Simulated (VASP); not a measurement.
Write the native input for VASP 6.6.1 that does the following.

```
Task                   : band structure
Functional             : revPBE
Potentials or basis    : VASP PAW PBE potentials, release 64 (Fe, O)
Cutoff                 : 520 eV
k mesh                 : 7 × 7 × 7
Occupations            : fermi-dirac, width 0.05 eV
Spin                   : collinear spin, ferromagnetic start
Starting moments       : [3.0, 3.0, 3.0, 3.0, 0.0, 0.0, 0.0, 0.0, 0.0, 0.0] μB
Further INCAR settings : ALGO = Normal; EDIFF = 1e-07; NBANDS = 49
```

Crystal: Fe2O3 (Hematite).

```
Fe O
1.0
     2.51900    1.45435    4.59067
    -2.51900    1.45435    4.59067
     0.00000   -2.90869    4.59067
Fe O
4 6
Direct
  0.35530 0.35530 0.35530
  0.14470 0.14470 0.14470
  0.64470 0.64470 0.64470
  0.85530 0.85530 0.85530
  0.55590 0.25000 0.94410
  0.25000 0.94410 0.55590
  0.94410 0.55590 0.25000
  0.44410 0.75000 0.05590
  0.75000 0.05590 0.44410
  0.05590 0.44410 0.75000
```

The input as run:

POSCAR

```
Fe2O3
1.0
    2.5190000000      1.4543453281      4.5906666667
   -2.5190000000      1.4543453281      4.5906666667
    0.0000000000     -2.9086906562      4.5906666667
Fe O
4 6
Direct
    0.3553000000      0.3553000000      0.3553000000
    0.1447000000      0.1447000000      0.1447000000
    0.6447000000      0.6447000000      0.6447000000
    0.8553000000      0.8553000000      0.8553000000
    0.5559000000      0.2500000000      0.9441000000
    0.2500000000      0.9441000000      0.5559000000
    0.9441000000      0.5559000000      0.2500000000
    0.4441000000      0.7500000000      0.0559000000
    0.7500000000      0.0559000000      0.4441000000
    0.0559000000      0.4441000000      0.7500000000
```

INCAR.step1

```
  PREC = Accurate
  ENCUT = 520
  EDIFF = 1E-7
  ISMEAR = -1
  SIGMA = 0.05
  LREAL = F
  LASPH = T
  NELM = 120
  ALGO = Normal
  ISIF = 2
  LWAVE = F
  LCHARG = T
  ISPIN = 2
  MAGMOM = 3 3 3 3 0 0 0 0 0 0
  LORBIT = 11
  LMAXMIX = 4
  GGA = RE
  NBANDS = 49
```

KPOINTS.step1

```
regular mesh
0
Gamma
  7 7 7
```

INCAR.step2

```
  PREC = Accurate
  ENCUT = 520
  EDIFF = 1E-7
  ISMEAR = 0
  SIGMA = 0.05
  LREAL = F
  LASPH = T
  NELM = 120
  ALGO = Normal
  ISIF = 2
  LWAVE = F
  LCHARG = F
  ISPIN = 2
  MAGMOM = 3 3 3 3 0 0 0 0 0 0
  LORBIT = 11
  LMAXMIX = 4
  GGA = RE
  NBANDS = 49
  ICHARG = 11
```

KPOINTS.step2

```
path GLB1,BZGX,QFP1Z,LP
15
line-mode
reciprocal
 0.0000000000  0.0000000000  0.0000000000  G
 0.5000000000  0.0000000000  0.0000000000  L

 0.5000000000  0.0000000000  0.0000000000  L
 0.5000000000  0.2335768627 -0.2335768627  B1

 0.7664231373  0.5000000000  0.2335768627  B
 0.5000000000  0.5000000000  0.5000000000  Z

 0.5000000000  0.5000000000  0.5000000000  Z
 0.0000000000  0.0000000000  0.0000000000  G

 0.0000000000  0.0000000000  0.0000000000  G
 0.3667884314  0.0000000000 -0.3667884314  X

 0.6332115686  0.3667884314  0.0000000000  Q
 0.5000000000  0.5000000000  0.0000000000  F

 0.5000000000  0.5000000000  0.0000000000  F
 0.6332115686  0.6332115686  0.2335768627  P1

 0.6332115686  0.6332115686  0.2335768627  P1
 0.5000000000  0.5000000000  0.5000000000  Z

 0.5000000000  0.0000000000  0.0000000000  L
 0.7664231373  0.3667884314  0.3667884314  P
```

Potentials or basis: VASP PAW PBE potentials, release 64 (Fe, O).

Launch:

```bash
$ cat potpaw_PBE.64/Fe/POTCAR potpaw_PBE.64/O/POTCAR > POTCAR
$ cp INCAR.step1 INCAR
$ cp KPOINTS.step1 KPOINTS
$ mpirun -np 1 vasp_std > vasp.out
$ cp INCAR.step2 INCAR
$ cp KPOINTS.step2 KPOINTS
$ mpirun -np 1 vasp_std > vasp.out
```

Results of the run:

The band gap along the path is none (metal or under the smearing width) and the net moment is 14.39 μB per cell.

Caveat: the log is that of the step along the path at fixed density, whose energy, stress, charges and moments have no meaning; semilocal functionals often make such compounds metallic where correlation or magnetic order opens a gap, which also shifts bond lengths; only a ferromagnetic start was run, and an antiferromagnetic order may lie lower in energy.

Run time: 18 min on 1 thread of Intel(R) Xeon(R) 6975P-C (Granite Rapids), with other jobs on the host, peak memory 0.89 GiB.
